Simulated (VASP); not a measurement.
**IrW: relaxation of cell and atoms with AM05**

The system is IrW.

```
Ir W
1.0
     4.45200    0.00000    0.00000
     0.00000    2.76000    0.00000
     0.00000    0.00000    4.81100
Ir W
2 2
Direct
  0.75000 0.50000 0.33300
  0.25000 0.50000 0.66700
  0.75000 0.00000 0.83300
  0.25000 0.00000 0.16700
```

```json
{
  "Program": "VASP 6.6.1",
  "Task": "relaxation of cell and atoms",
  "Functional": "AM05",
  "Potentials or basis": "VASP PAW PBE potentials, release 64 (Ir, W_sv)",
  "Cutoff": "600 eV",
  "k mesh": "6 × 10 × 6",
  "Occupations": "gaussian, width 0.1 eV",
  "Spin": "no spin polarisation",
  "Further INCAR settings": "ALGO = Normal; EDIFF = 1e-06; IBRION = 2; EDIFFG = -0.005; NSW = 60; ISIF = 3"
}
```

```json
{
 "Relaxed volume": "14.66 Å³/atom",
 "Relaxed cell": "a = 4.434 Å, b = 2.757 Å, c = 4.796 Å, α = 90.00°, β = 90.00°, γ = 90.00°",
 "Space group after relaxing (to 0.05 Å)": "Pmma (No. 51)",
 "Energy gained by relaxing": "15.0 meV/atom",
 "Ionic steps": "16",
 "Pressure after relaxing": "0.0 GPa",
 "Largest force after relaxing": "0.004 eV/Å",
 "Band gap on the k mesh": "none (metal or under the smearing width)"
}
```

Forces in eV/Å, atoms in the order of the input:
```
Ir   0.000  0.000 -0.004
Ir   0.000  0.000  0.004
W    0.000  0.000 -0.004
W    0.000  0.000  0.004
```

Step by step:
```tsv
step	energy change (eV)	largest force (eV/Å)	pressure (GPa)	volume (Å³)
1	0.0000	0.8843	-3.22	59.12
2	0.0295	0.1948	14.14	56.61
3	-0.0300	0.5535	3.59	58.05
4	-0.0571	0.2157	-0.67	58.78
5	-0.0590	0.1013	0.15	58.62
6	-0.0597	0.0332	-0.39	58.70
7	-0.0597	0.0417	-0.33	58.69
8	-0.0596	0.0200	0.58	58.55
9	-0.0598	0.0164	0.10	58.63
10	-0.0598	0.0097	-0.03	58.65
11	-0.0598	0.0091	-0.02	58.64
12	-0.0598	0.0092	-0.02	58.64
13	-0.0598	0.0092	0.03	58.63
14	-0.0598	0.0093	0.02	58.64
15	-0.0598	0.0089	0.00	58.64
16	-0.0598	0.0037	-0.01	58.64
```

Final structure:
```yaml
crystal:
  lattice:
    - [4.43447, 0.00000, 0.00000]
    - [0.00000, 2.75714, 0.00000]
    - [0.00000, 0.00000, 4.79618]
  atoms:
    - { symbol: Ir, position: [0.75000, 0.50000, 0.32298] }
    - { symbol: Ir, position: [0.25000, 0.50000, 0.67702] }
    - { symbol: W, position: [0.75000, 0.00000, 0.82717] }
    - { symbol: W, position: [0.25000, 0.00000, 0.17283] }
```

Levels at points of the mesh, in eV from the Fermi level:
```
           k point  band 21  band 22  band 23  band 24  band 25  band 26
(0.00, 0.00, 0.00)    -1.36    -1.23    -0.85    -0.11     0.34     2.60
(0.50, 0.00, 0.00)    -1.10    -1.10     0.25     0.25     1.73     1.73
(0.00, 0.50, 0.00)    -1.27    -1.05    -0.34     1.16     2.07     2.46
(0.50, 0.50, 0.00)    -1.41    -1.41    -0.05    -0.05     1.96     1.96
(0.00, 0.00, 0.50)    -1.46    -1.08    -0.90    -0.78    -0.70     0.86
(0.50, 0.00, 0.50)    -1.89    -1.89    -1.05    -1.05     1.61     1.61
(0.00, 0.50, 0.50)    -1.08    -0.69     1.87     2.12     2.35     4.04
(0.50, 0.50, 0.50)     0.45     0.45     0.90     0.90     1.96     1.96
```

Wall time 15 min on 1 thread of AMD EPYC 7R13 Processor (Zen 3) (shared host), peak memory 0.28 GiB.

Caveat: the PAW data sets were made with another functional, which shifts forces and pressure a little. Spin-orbit coupling is left out, which matters for the levels of Ir, W.
